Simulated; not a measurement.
# SiGe: relaxation

Aim: relax SiGe.

Computed with an electronic-structure code (DFT LDA, scalar-relativistic, plane waves, PAW, unless a step's input says otherwise).

### 1 The structure to begin with

It takes space group F-43m (No. 216, cubic). Conventional cell: a = 5.543 Å, b = 5.543 Å, c = 5.543 Å, α = 90.00°, β = 90.00°, γ = 90.00°. Si (site symmetry -43m) has 4 Ge at 2.40 Å as nearest neighbours. Ge (site symmetry -43m) has 4 Si at 2.40 Å as nearest neighbours.

As a file:

```xyz
2
Lattice="0.0000 2.7715 2.7715 2.7715 0.0000 2.7715 2.7715 2.7715 0.0000" Properties=species:S:1:pos:R:3 pbc="T T T"
Si    0.0000    0.0000    0.0000
Ge    4.1572    4.1572    4.1572
```

Source of the structure: the Materials Project (structure only). Such an entry need not be the stable form.

### 2 A first look on a coarse mesh

Contents of input.yaml:

```yaml
crystal:
  lattice:
    - [0.0, 2.77146216, 2.77146216]
    - [2.77146216, 0.0, 2.77146216]
    - [2.77146216, 2.77146216, 0.0]
  atoms:
    - { symbol: Si, position: [0.0, 0.0, 0.0] }
    - { symbol: Ge, position: [0.75, 0.75, 0.75] }
basis:
  ecutwfc: 420
kpoints:
  mp_grid: { grid: [6, 6, 6] }
hamiltonian:
  xc: lda
scf:
  occupations: { method: gaussian, width: 0.1 }
output:
  forces: true
  stress: true
  eigenvalues: true
```

Launch:

```console
$ dft run input.yaml --threads 4 --pin off --max-ram 12288MiB --backend cpu --events-out ev --progress --plain --runs-dir out
```

The program printed, cut to the lines that bear on the results:

```text
Warning: RAYON_NUM_THREADS=4 ignored (pool sized by the plan → 4); use --threads N
[...]
Pseudopotentials: kind: paw
Pseudopotential: Si, paw, valence charge 4, recommended cutoff 420 eV (normal), Si.paw
Pseudopotential: Ge, paw, valence charge 14, recommended cutoff 420 eV (normal), Ge.paw
Functional definition: SPW92
[...]
Crystal: 2 atoms, lattice volume = 42.575 Å³
Basis set: ecut = 420 eV, 869 PW (Γ)
Bands: 13, of which v1, the nominal top of the filled ones, is band 9 counted from 1 (8 counted from 0)
Symmetry: 24 space group operations
Space group: F-43m (ITA 216), of the structure as read, at distance tolerance 3.5e-5 Å
k-points: 16 of 216 (time reversal used)
[...]
SCF iter   1: F=—  HF=-4824.307333 eV  |F-HF|=—  |Δ(HF+E_count)|=         —  Δρ=4.62e-3  dr2=5.52e-3  ethr=1.77e-3  ⟨swp⟩=5.2  Hψ=1244  notcnv=0
[...]
SCF iter   6: F=-4824.305197 eV  HF=-4824.305197 eV  |F-HF|=5.91e-9  |Δ(HF+E_count)|=   5.42e-7  Δρ=7.09e-6  dr2=1.13e-8  ethr=5.56e-10  ⟨swp⟩=5.1  Hψ=1000  notcnv=0
[...]
SCF converged after 6 iterations
Free energy (F): -4824.305197 eV
[...]
E sigma→0 (E₀):  -4824.305196 eV
Entropy (-TS):   -0.000002 eV (-0.001 meV/atom)
Fermi energy:    7.511198 eV
[...]
--- Forces (eV/Å), atoms counted from 1 ---
  atom   1  Si    -0.00000000     0.00000000     0.00000000
  atom   2  Ge     0.00000000    -0.00000000    -0.00000000
[...]
--- Stress (GPa, compression-positive) ---
       -2.013791       0.000000      -0.000000
       -0.000000      -2.013791       0.000000
       -0.000000       0.000000      -2.013791
  P = ⅓ Tr σ = -2.0138 GPa (-20.138 kbar)
--- Band table (eV; the first three rows and the last of 16) ---
  k-point 0: bands = ["-17.2032", "-17.2032", "-17.2032", "-17.1750", "-17.1750", "-5.1781", "7.2532", "7.2532", "7.2532", "8.7117", "9.7626", "9.7626", "9.7626"]
[...]
```

Run time: 4.6 s. Hardware: 4 threads of Intel Xeon Platinum 8259CL at 2.50GHz (Skylake/Cascade Lake), shared host; peak memory 0.36 GiB.

The probe gives pressure -2.0 GPa, largest force 0.00 eV/Å, gap on this mesh 0.52 eV. By this gap the next run takes a mesh of 12×12×12 and a smearing of 0.02 eV.

### 3 The relaxation

Changes to input.yaml since step 2:

```diff
@@ -11,3 +11,3 @@
 kpoints:
-  mp_grid: { grid: [6, 6, 6] }
+  mp_grid: { grid: [12, 12, 12] }
 hamiltonian:
@@ -15,3 +15,3 @@
 scf:
-  occupations: { method: gaussian, width: 0.1 }
+  occupations: { method: gaussian, width: 0.02 }
 output:
@@ -20 +20,6 @@
   eigenvalues: true
+relax:
+  adjacent_minimum: "off"
+  f_tol: 0.005
+  max_steps: 80
+  cell: { stress_tol: 0.05 }
```

Launch:

```console
$ dft run input.yaml --threads 4 --pin off --max-ram 12288MiB --backend cpu --events-out ev --progress --plain --runs-dir out
```

The program printed:

```text
Warning: RAYON_NUM_THREADS=4 ignored (pool sized by the plan → 4); use --threads N
Engine: dft, x86_64-unknown-linux-gnu
[... 4 set-up lines as earlier in the session ...]
  exchange = slater_x
  correlation = pw_c
Crystal: 2 atoms, lattice volume = 42.575 Å³
Basis set: ecut = 420 eV, 869 PW (Γ)
Bands: 13, of which v1, the nominal top of the filled ones, is band 9 counted from 1 (8 counted from 0)
[... 2 set-up lines as earlier in the session ...]
k-points: 72 of 1728 (time reversal used)
Non-local potential: Si, projectors of the file, l = 0: 2, l = 1: 2, l = 2: 2
Non-local potential: Ge, projectors of the file, l = 0: 2, l = 1: 2, l = 2: 3, l = 3: 1
PAW form: soft (Blöchl's): semilocal exchange-correlation on the pseudo side does not see the compensation charge
PAW frozen core: Si, regenerated for the run's functional, and the local potential with it (the file was generated under x = pbe(κ = 0.804, μ = 0.2195149727645171), c = pbe(β = 0.06672455060314922))
PAW frozen core: Ge, regenerated for the run's functional, and the local potential with it (the file was generated under x = pbe(κ = 0.804, μ = 0.2195149727645171), c = pbe(β = 0.06672455060314922))
PAW one-centre angular grid: Si, 110 points (default); XC on 64 Gauss nodes
PAW one-centre angular grid: Ge, 590 points (default); XC on 64 Gauss nodes
Initial density: superposition of atomic densities (neutral atoms: chi_scale 0, normalization atom), corrected by the library's trained network
Initial wavefunctions: pseudopotential atomic-orbital guess
Functional: x = slater, c = lda
SCF iter   1: F=—  HF=-4824.340234 eV  |F-HF|=—  |Δ(HF+E_count)|=         —  Δρ=4.97e-3  dr2=6.08e-3  ethr=1.77e-3  ⟨swp⟩=6.1  Hψ=6125  notcnv=0
preconditioner: auto → none  [insulator: Δε(μ)=0.480 eV  Ē_g=9.636 eV  σ=0.020 eV  W_gap=1.00  n_scr=14 (ndim 8)  ℏωp=16.1 eV  f_vac=0.003  D(μ)=0.00/eV (n_scr^D=0)  ε∞_Penn≈3.8]
SCF iter   2: F=—  HF=-4824.338405 eV  |F-HF|=—  |Δ(HF+E_count)|=   1.83e-3  Δρ=2.42e-3  dr2=1.04e-3  ethr=3.38e-5  ⟨swp⟩=2.1  Hψ=1831  notcnv=0
SCF iter   3: F=—  HF=-4824.338314 eV  |F-HF|=—  |Δ(HF+E_count)|=   9.15e-5  Δρ=6.04e-4  dr2=1.92e-4  ethr=5.76e-6  ⟨swp⟩=2.0  Hψ=1855  notcnv=0
SCF iter   4: F=—  HF=-4824.338175 eV  |F-HF|=—  |Δ(HF+E_count)|=   1.38e-4  Δρ=1.23e-4  dr2=4.67e-6  ethr=1.07e-6  ⟨swp⟩=2.0  Hψ=1582  notcnv=0
SCF iter   5: F=—  HF=-4824.338175 eV  |F-HF|=—  |Δ(HF+E_count)|=   5.75e-7  Δρ=5.12e-5  dr2=4.71e-7  ethr=2.59e-8  ⟨swp⟩=2.9  Hψ=1576  notcnv=0
SCF iter   6: F=-4824.338174 eV  HF=-4824.338174 eV  |F-HF|=1.40e-8  |Δ(HF+E_count)|=   5.71e-7  Δρ=8.99e-6  dr2=1.50e-8  ethr=5.56e-10  ⟨swp⟩=5.0  Hψ=4437  notcnv=0
SCF 1 converged in 6 iterations: F = -4824.338174 eV  dr2 = 1.50e-8
relax step   1: F+E_penalty+E_count = -4824.33817395 eV  Δ(F+E_penalty+E_count) = +0.000e0 eV  max|allowed force component| = 2.776e-16 eV/Å  Δτ_max = 0.0000 Å  P = -1.970 GPa  Ω = 42.575 Å³  (6 SCF iters, dr2 threshold 1.00e-7 eV, accepted)
Crystal: 2 atoms, lattice volume = 41.766 Å³
Initial density: handed on by an earlier stage of this run
Initial wavefunctions: those handed on with the density
iter 1 solved again at ethr=3.40e-6 eV; its pass at ethr=3.10e-3 eV (dr2=6.13e-4 eV) is discarded
SCF iter   1: F=—  HF=-4824.344745 eV  |F-HF|=—  |Δ(HF+E_count)|=         —  Δρ=1.06e-3  dr2=6.33e-4  ethr=3.40e-6  ⟨swp⟩=2.0  Hψ=6661  notcnv=0
preconditioner: auto → none  [insulator: Δε(μ)=0.456 eV  Ē_g=9.743 eV  σ=0.020 eV  W_gap=1.00  n_scr=14 (ndim 8)  ℏωp=16.3 eV  f_vac=0.001  D(μ)=0.00/eV (n_scr^D=0)  ε∞_Penn≈3.8]
SCF iter   2: F=—  HF=-4824.344551 eV  |F-HF|=—  |Δ(HF+E_count)|=   1.94e-4  Δρ=4.19e-4  dr2=8.25e-5  ethr=3.40e-6  ⟨swp⟩=1.5  Hψ=1079  notcnv=0
SCF iter   3: F=—  HF=-4824.344530 eV  |F-HF|=—  |Δ(HF+E_count)|=   2.08e-5  Δρ=6.65e-5  dr2=7.73e-7  ethr=4.58e-7  ⟨swp⟩=2.3  Hψ=1207  notcnv=0
SCF iter   4: F=-4824.344530 eV  HF=-4824.344530 eV  |F-HF|=3.04e-8  |Δ(HF+E_count)|=   2.57e-8  Δρ=1.45e-5  dr2=5.76e-8  ethr=1.11e-9  ⟨swp⟩=5.1  Hψ=4503  notcnv=0
SCF 2 converged in 4 iterations: F = -4824.344530 eV  dr2 = 5.76e-8
relax step   2: F+E_penalty+E_count = -4824.34452982 eV  Δ(F+E_penalty+E_count) = -6.356e-3 eV  max|allowed force component| = 7.864e-17 eV/Å  Δτ_max = 0.0000 Å  P = -0.449 GPa  Ω = 41.766 Å³  energy of the carried Pulay correction = +1.758e-4 eV  (4 SCF iters, dr2 threshold 2.00e-7 eV, accepted)
Crystal: 2 atoms, lattice volume = 41.533 Å³
iter 1 solved again at ethr=3.07e-7 eV; its pass at ethr=3.10e-3 eV (dr2=5.52e-5 eV) is discarded
SCF iter   1: F=—  HF=-4824.344913 eV  |F-HF|=—  |Δ(HF+E_count)|=         —  Δρ=3.16e-4  dr2=5.55e-5  ethr=3.07e-7  ⟨swp⟩=2.0  Hψ=6515  notcnv=0
preconditioner: auto → none  [insulator: Δε(μ)=0.439 eV  Ē_g=9.770 eV  σ=0.020 eV  W_gap=1.00  n_scr=14 (ndim 8)  ℏωp=16.3 eV  f_vac=0.001  D(μ)=0.00/eV (n_scr^D=0)  ε∞_Penn≈3.8]
SCF iter   2: F=—  HF=-4824.344897 eV  |F-HF|=—  |Δ(HF+E_count)|=   1.65e-5  Δρ=1.27e-4  dr2=7.42e-6  ethr=3.07e-7  ⟨swp⟩=1.2  Hψ=987  notcnv=0
SCF iter   3: F=-4824.344895 eV  HF=-4824.344895 eV  |F-HF|=5.13e-9  |Δ(HF+E_count)|=   1.65e-6  Δρ=2.00e-5  dr2=8.06e-8  ethr=1.11e-9  ⟨swp⟩=3.8  Hψ=4231  notcnv=0
SCF 3 converged in 3 iterations: F = -4824.344895 eV  dr2 = 8.06e-8
relax step   3: F+E_penalty+E_count = -4824.34489514 eV  Δ(F+E_penalty+E_count) = -3.653e-4 eV  max|allowed force component| = 3.412e-17 eV/Å  Δτ_max = 0.0000 Å  P = +0.020 GPa  Ω = 41.533 Å³  energy of the carried Pulay correction = +2.271e-4 eV  (3 SCF iters, dr2 threshold 2.00e-7 eV, accepted)
Initial wavefunctions: pseudopotential atomic-orbital guess (no wavefunctions were taken with the density)
iter 1 solved again at ethr=3.16e-7 eV; its pass at ethr=3.10e-3 eV (dr2=5.68e-5 eV) is discarded
SCF iter   1: F=—  HF=-4824.344676 eV  |F-HF|=—  |Δ(HF+E_count)|=         —  Δρ=2.58e-5  dr2=9.24e-8  ethr=3.16e-7  ⟨swp⟩=2.3  Hψ=8287  notcnv=0
preconditioner: auto → none  [insulator: Δε(μ)=0.436 eV  Ē_g=9.769 eV  σ=0.020 eV  W_gap=1.00  n_scr=14 (ndim 8)  ℏωp=16.3 eV  f_vac=0.001  D(μ)=0.00/eV (n_scr^D=0)  ε∞_Penn≈3.8]
SCF iter   2: F=—  HF=-4824.344675 eV  |F-HF|=—  |Δ(HF+E_count)|=   8.11e-7  Δρ=1.35e-5  dr2=3.51e-8  ethr=5.13e-10  ⟨swp⟩=2.1  Hψ=1574  notcnv=0
SCF iter   3: F=—  HF=-4824.344675 eV  |F-HF|=—  |Δ(HF+E_count)|=   3.31e-9  Δρ=3.66e-6  dr2=3.66e-9  ethr=1.95e-10  ⟨swp⟩=2.8  Hψ=1555  notcnv=0
SCF iter   4: F=—  HF=-4824.344675 eV  |F-HF|=—  |Δ(HF+E_count)|=  7.72e-10  Δρ=8.57e-7  dr2=1.92e-10  ethr=2.04e-11  ⟨swp⟩=2.0  Hψ=1582  notcnv=0
SCF iter   5: F=-4824.344675 eV  HF=-4824.344675 eV  |F-HF|=3.64e-12  |Δ(HF+E_count)|=  2.73e-12  Δρ=1.55e-7  dr2=4.34e-12  ethr=1.00e-12  ⟨swp⟩=4.2  Hψ=4359  notcnv=0
SCF 4 converged in 5 iterations: F = -4824.344675 eV  dr2 = 4.34e-12
relax step   4: F+E_penalty+E_count = -4824.34467544 eV  Δ(F+E_penalty+E_count) = +2.197e-4 eV  max|allowed force component| = 6.014e-17 eV/Å  Δτ_max = 0.0000 Å  P = +0.017 GPa  Ω = 41.533 Å³  stress off target by 1.73e-2 GPa  SCF on the basis re-selected at this cell (its energy is not comparable with the rows above)  (5 SCF iters)
basis re-selected at this cell: Δ(F+E_penalty+E_count) = +2.197e-4 eV, ΔP = -0.003 GPa vs the last step (what re-selecting the basis moved, of the pressure what is left beyond the Pulay correction that the steps carried, after the strain that the cell walked since its last selection, with what the two solves' SCF thresholds leave and, on support functions, any second-order correction that the steps lacked; it is no measure of the basis error at this ecutwfc). This SCF's stress stands 1.73e-2 GPa from its target on what of the cell is left free (relax.cell.stress_tol is 5.00e-2 GPa) and its largest allowed force component is 6.01e-17 eV/Å (relax.f_tol is 5.00e-3 eV/Å): within both
SCF converged after 5 iterations
Free energy (F): -4824.344675 eV
Harris-Foulkes:  -4824.344675 eV  (|F-HF|=3.64e-12)
Internal energy: -4824.344675 eV  (E = F + TS)
E sigma→0 (E₀):  -4824.344675 eV
Fermi energy:    7.761224 eV
--- Per-component energies (eV) ---
  E_band       = -152.518481
  E_kinetic    = 153.145157
  E_local      = -2638.243895  (includes V_loc(G=0)·N_el)
  E_nonlocal   = 449.291243
  E_hartree    = 1158.588516
  E_xc         = -130.459388
  E_vxc        = -112.854149  (∫ρ·V_xc dr)
  E_paw        = -2428.008264  (= ΣΔE_a)
  E_vpaw       = -321.034175  (= ΣTr[D̂ρ^β])
  E_aug_tail   = 0.000332  (compensation charges beyond the density's cutoff)
  E_ewald      = -1390.651033
  E_core_change = 1.992657  (= ΣΔE_core)
  E_smearing   = -0.000000  (= −TS)
  E_closure    = 0.000000  (closes the sum)
  Σ components = -4824.344675   (vs F -4824.344675, Δ=0.00e0)
--- Forces (eV/Å), atoms counted from 1 ---
  atom   1  Si    -0.00000000     0.00000000     0.00000000
  atom   2  Ge     0.00000000     0.00000000    -0.00000000
  max |Σ_I F_I| component: 6.48e-17 eV/Å
--- Stress (GPa, compression-positive) ---
        0.017294       0.000000       0.000000
        0.000000       0.017294       0.000000
        0.000000       0.000000       0.017294
  P = ⅓ Tr σ = 0.0173 GPa (0.173 kbar)
--- Band table (eV; the first three rows and the last of 72) ---
  k-point 0: bands = ["-16.9326", "-16.9326", "-16.9326", "-16.9018", "-16.9018", "-5.0669", "7.5436", "7.5436", "7.5436", "9.2580", "10.0686", "10.0686", "10.0686"]
  k-point 1: bands = ["-16.9326", "-16.9321", "-16.9321", "-16.9018", "-16.9018", "-4.9776", "6.4426", "7.3821", "7.3821", "9.5361", "10.2914", "10.2914", "10.7034"]
  k-point 2: bands = ["-16.9326", "-16.9310", "-16.9310", "-16.9017", "-16.9017", "-4.7128", "4.7881", "7.0402", "7.0402", "9.2566", "10.7522", "10.7522", "12.2181"]
  k-point 71: bands = ["-16.9337", "-16.9263", "-16.9196", "-16.9043", "-16.8990", "-1.2924", "-0.3026", "3.4826", "3.5676", "11.8936", "11.9845", "12.0735", "12.5081"]
--- Relaxed structure (3 steps of the walk, 3 accepted, 1 SCFs on fresh bases) ---
  F+E_penalty+E_count = -4824.34467544 eV   max|allowed force component| = 6.014e-17 eV/Å   (the final SCF, on the basis selected at the relaxed cell)
  cell:  # Å, volume = 41.5325 Å³
    - [1.7706417814312174e-33, 2.7486501784627304, 2.7486501784627304]
    - [2.7486501784627304, 4.802388141004094e-33, 2.7486501784627304]
    - [2.7486501784627304, 2.7486501784627304, 4.917034011744244e-33]
  atoms:
    - { symbol: Si, position: [9.75776133361945e-34, -9.69985177080865e-34, -8.59957007740349e-34] }
    - { symbol: Ge, position: [0.75, 0.75, 0.75] }
```

It took 6.1 s on 4 threads of Intel Xeon Platinum 8259CL at 2.50GHz (Skylake/Cascade Lake), shared host; peak memory 0.44 GiB.

Relaxation path:

```csv
step,E - E(step 1) (eV/cell),largest force component (eV/Å),pressure (GPa),volume (Å³)
1,0.0000,0.0000,-1.97,42.58
2,-0.0064,0.0000,-0.45,41.77
3,-0.0067,0.0000,0.02,41.53
4,-0.0065,0.0000,0.02,41.53
```

Step 1 is the start. Step 4 repeats the geometry before it on a plane-wave basis chosen anew for that cell, so its energy is not comparable with the rows above.

Lengths and angles in the start's conventional setting:

|  | before | after | change |
| --- | --- | --- | --- |
| a (Å) | 5.543 | 5.497 | -0.8 % |
| b (Å) | 5.543 | 5.497 | -0.8 % |
| c (Å) | 5.543 | 5.497 | -0.8 % |
| volume (Å³/atom) | 21.29 | 20.77 | -2.4 % |
| shortest distance (Å) | 2.400 | 2.380 | -0.8 % |
| space group (0.01 Å) | F-43m | F-43m | same |

The run keeps the 24 symmetry operations of the start, so it could not have lowered the symmetry.

### 4 Changing settings: ecutrho_ratio 9, scf.algorithm density_mixing

Contents of input.yaml:

```yaml
crystal:
  lattice:
    - [0.0, 2.7486501785, 2.7486501785]
    - [2.7486501785, 0.0, 2.7486501785]
    - [2.7486501785, 2.7486501785, 0.0]
  atoms:
    - { symbol: Si, position: [0.0, 0.0, 0.0] }
    - { symbol: Ge, position: [0.75, 0.75, 0.75] }
basis:
  ecutwfc: 420
  ecutrho_ratio: 9
kpoints:
  mp_grid: { grid: [12, 12, 12] }
hamiltonian:
  xc: lda
scf:
  occupations: { method: gaussian, width: 0.02 }
  algorithm: density_mixing
output:
  forces: true
  eigenvalues: true
  stress: true
```

Launch:

```console
$ dft run input.yaml --threads 4 --pin off --max-ram 12288MiB --backend cpu --events-out ev --progress --plain --runs-dir out
```

The program printed, cut to the lines that bear on the results:

```text
Warning: RAYON_NUM_THREADS=4 ignored (pool sized by the plan → 4); use --threads N
[...]
[... 4 set-up lines as earlier in the session ...]
[...]
Crystal: 2 atoms, lattice volume = 41.533 Å³
Basis set: ecut = 420 eV, 869 PW (Γ)
Bands: 13, of which v1, the nominal top of the filled ones, is band 9 counted from 1 (8 counted from 0)
[... 2 set-up lines as earlier in the session ...]
k-points: 72 of 1728 (time reversal used)
[...]
SCF iter   1: F=—  HF=-4824.346708 eV  |F-HF|=—  |Δ(HF+E_count)|=         —  Δρ=4.88e-3  dr2=5.53e-3  ethr=1.77e-3  ⟨swp⟩=6.1  Hψ=6123  notcnv=0
[...]
SCF iter   6: F=-4824.344663 eV  HF=-4824.344663 eV  |F-HF|=7.49e-8  |Δ(HF+E_count)|=   8.64e-7  Δρ=1.55e-5  dr2=3.99e-8  ethr=5.56e-10  ⟨swp⟩=3.0  Hψ=3457  notcnv=0
[...]
SCF converged after 6 iterations
Free energy (F): -4824.344663 eV
[...]
E sigma→0 (E₀):  -4824.344663 eV
Fermi energy:    7.761256 eV
[...]
--- Forces (eV/Å), atoms counted from 1 ---
  atom   1  Si    -0.00000000    -0.00000000    -0.00000000
  atom   2  Ge     0.00000000    -0.00000000    -0.00000000
[...]
--- Stress (GPa, compression-positive) ---
        0.017164      -0.000000      -0.000000
        0.000000       0.017164       0.000000
        0.000000       0.000000       0.017164
  P = ⅓ Tr σ = 0.0172 GPa (0.172 kbar)
--- Band table (eV; the first three rows and the last of 72) ---
  k-point 0: bands = ["-16.9319", "-16.9319", "-16.9319", "-16.9012", "-16.9012", "-5.0669", "7.5436", "7.5436", "7.5436", "9.2581", "10.0687", "10.0687", "10.0687"]
[...]
```

Wall time 1.2 s (4 threads of Intel Xeon Platinum 8259CL at 2.50GHz (Skylake/Cascade Lake), shared host); peak memory 0.42 GiB.

```
    run     ending  energy change  pressure (GPa)  gap (eV)  force (eV/Å)  cycles                time
 step 3  converged              0             0.0      0.44          0.00       -  6.1 s (other work)
variant  converged   0.0 meV/atom             0.0      0.44          0.00       6               1.2 s
```

With the changed solver the energy agrees within 0.5 meV/atom.

### 5 Results

| quantity | value |
| --- | --- |
| relaxed cell (conventional) | a = 5.497 Å, b = 5.497 Å, c = 5.497 Å, α = 90.00°, β = 90.00°, γ = 90.00° |
| space group (0.01 Å) | F-43m (No. 216) |
| volume | 20.77 Å³/atom |
| formation energy (elements from runs with the same settings, not shown) | +0.01 eV/atom |
| gap on the mesh | 0.44 eV |
| step 4, run with ecutrho_ratio 9, scf.algorithm density_mixing (against step 3) | 0.0 meV/atom |

What this shows: The relaxed volume is 2.4 % smaller than at the start.
